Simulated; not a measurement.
Task: a charge-density difference against the sublattices of AlP, space group P6_3mc, with the program, Python API. Give the script and its output. Use (first run): PBEsol, PAW, cutoff 460 eV, 6×6×4 k-points, cold smearing of 0.1 eV.

```cif
data_structure
_symmetry_space_group_name_H-M 'P 1'
_symmetry_Int_Tables_number 1
_cell_length_a 3.8635
_cell_length_b 3.8635
_cell_length_c 6.3414
_cell_angle_alpha 90.000
_cell_angle_beta 90.000
_cell_angle_gamma 120.000
_cell_volume 81.97
loop_
_atom_site_label
_atom_site_type_symbol
_atom_site_fract_x
_atom_site_fract_y
_atom_site_fract_z
_atom_site_occupancy
Al1 Al 0.33333 0.66667 0.00007 1
Al2 Al 0.66667 0.33333 0.50007 1
P1 P 0.33333 0.66667 0.37493 1
P2 P 0.66667 0.33333 0.87493 1
```

`drho_alp.py`
```python
"""Density of AlP less that of its sublattices."""

import warnings

import dft as az
import numpy as np

vectors0 = np.array([
    [3.863483, 0.0, 0.0],
    [-1.931741, 3.345874, 0.0],
    [0.0, 0.0, 6.341443],
])
sites = [
    ("Al", (1 / 3, 2 / 3, 6.9e-05)),
    ("Al", (2 / 3, 1 / 3, 0.500069)),
    ("P", (1 / 3, 2 / 3, 0.374931)),
    ("P", (2 / 3, 1 / 3, 0.874931)),
]


def build(cell):
    crystal = az.Crystal(lattice=az.Lattice.of(cell))
    for symbol, position in sites:
        crystal = crystal.atom(symbol, position)
    return crystal


def main() -> None:
    warnings.simplefilter("ignore", az.DeckWarning)

    # same cell, cutoff and mesh for the crystal and its parts
    def solve(crystal):
        return (
            crystal.calculation()
            .occupations("cold", width=0.1)
            .functional("PBEsol")
            .basis(460, grid_basis="typed")
            .kpoints(6, 6, 4)
            .density()  # keep the density on its grid
            .run(threads=1)
        )


    whole = solve(build(vectors0))
    difference = whole.density().channels[0].density_e_per_ang3.copy()
    binding = whole.report["free_energy_ev"]
    for element in ["Al", "P"]:
        part = az.Crystal(lattice=az.Lattice.of(vectors0))
        for symbol, position in sites:
            if symbol == element:
                part = part.atom(symbol, position)
        alone = solve(part)
        difference -= alone.density().channels[0].density_e_per_ang3
        binding -= alone.report["free_energy_ev"]
        print(f"{element} sublattice: {alone.report['n_electrons']:g} electrons, {alone.report['n_iterations']} iterations")

    voxel = abs(np.linalg.det(vectors0)) / difference.size
    print(f"energy of the crystal less its unpolarised sublattices: {binding / len(sites):.4f} eV/atom")
    print(f"net charge of the difference {difference.sum() * voxel:.5f} e, charge moved {0.5 * np.abs(difference).sum() * voxel:.3f} e")
    print(f"extremes {difference.min():.4f} and {difference.max():.4f} e/A^3")
    for (symbol, position) in sites:
        index = tuple(int(round(p * n)) % n for p, n in zip(position, difference.shape))
        print(f"  change of the pseudo-density at the grid point nearest {symbol}: {difference[index]:+.4f} e/A^3")


if __name__ == "__main__":
    main()
```

```console
$ python drho_alp.py
Al sublattice: 6 electrons, 6 iterations
P sublattice: 10 electrons, 6 iterations
energy of the crystal less its unpolarised sublattices: -3.0198 eV/atom
net charge of the difference 0.00000 e, charge moved 1.283 e
extremes -0.0747 and 0.1880 e/A^3
  change of the pseudo-density at the grid point nearest Al: -0.0414 e/A^3
  change of the pseudo-density at the grid point nearest Al: -0.0417 e/A^3
  change of the pseudo-density at the grid point nearest P: -0.0418 e/A^3
  change of the pseudo-density at the grid point nearest P: -0.0408 e/A^3
```

Caveats:
- The fields are valence quantities on the plane-wave grid; their values near the nuclei depend on the potentials.
- The structure comes from a database of computed cells and needn't be a stable or known phase.
- Charge moved counts every rearrangement, bonding and polarisation too, and is no transfer between atoms; the bare sublattices are artificial references. Values near the nuclei depend on the potentials.
- Timing: 4.2 s on 1 thread of Arm Neoverse V1, on a shared host, peak memory 0.39 GiB.
